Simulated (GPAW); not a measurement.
Runs of GPAW 26.7.0 on MoSeS. It takes space group P-3m1 (No. 164, trigonal). The conventional cell has a = 3.253 Å, b = 3.253 Å, c = 13.617 Å, α = 90.00°, β = 90.00°, γ = 120.00°. Mo (site symmetry 3m) has 3 S at 2.41 Å and 3 Se at 2.53 Å as nearest neighbours. Around Se (site symmetry 3m) lie 3 Mo at 2.53 Å. Around S (site symmetry 3m) lie 3 Mo at 2.41 Å. The cell comes from a database or a generator and needn't be the stable form of this composition.

| task | level | potentials or basis | k mesh | band path | band points | mesh quality | gap on the mesh (eV) | pressure (GPa) | largest force (eV/Å) |
| --- | --- | --- | --- | --- | --- | --- | --- | --- | --- |
| band structure | PBEsol | PAW data sets generated in the run's folder for this functional, pw | 6 × 6 × 2 | GMKGALHA,LM,KH | 60 | not flagged | 1.01 | -3.0 | (c) |
| band structure | LDA | the program's PAW data sets (release 1.2.1) made for this functional, pw | 6 × 6 × 2 | GMKGALHA,LM,KH | 60 | not flagged | (b) | -5.7 | (a) |
| band structure | r2SCAN | GPAW PAW data sets (gpaw-data 1.2.1), pw | 6 × 6 × 2 | GMKGALHA,LM,KH | 60 | not flagged | 1.09 | 0.0 | 0.03 |
| single point | PBEsol | PAW data sets generated in the run's folder for this functional, pw | 9 × 9 × 2 | - | - | not flagged | 1.01 | -3.0 | 0.16 |

Alike in all rows: no spin polarisation; cell as given; cutoff (eV) 600; smearing fermi-dirac 0.05 eV.

Fill in the values left out.

(a) 0.39; (b) 0.97; (c) 0.15.

Caveats: this functional lacks dispersion, which binds the layers, so the pressure and a relaxed spacing across them are unreliable (some runs); the PAW data sets were made with another functional, which shifts forces and pressure a little (some runs); an odd mesh through Γ misses points on the zone boundary, where band edges often lie (some runs).

A k mesh can miss the band edges, and the runs leave out spin-orbit coupling on Mo, Se.

Not every run made on this cell is shown here.

Wall time of the runs with 6 atoms in the input: PBEsol single point, 81 s; PBEsol band structure, 3.8 min; LDA band structure, 3.9 min; r2SCAN band structure, 7.7 min. They ran on one thread of Arm Neoverse V2. Each time covers all that its run computed. The hosts were shared with other jobs.
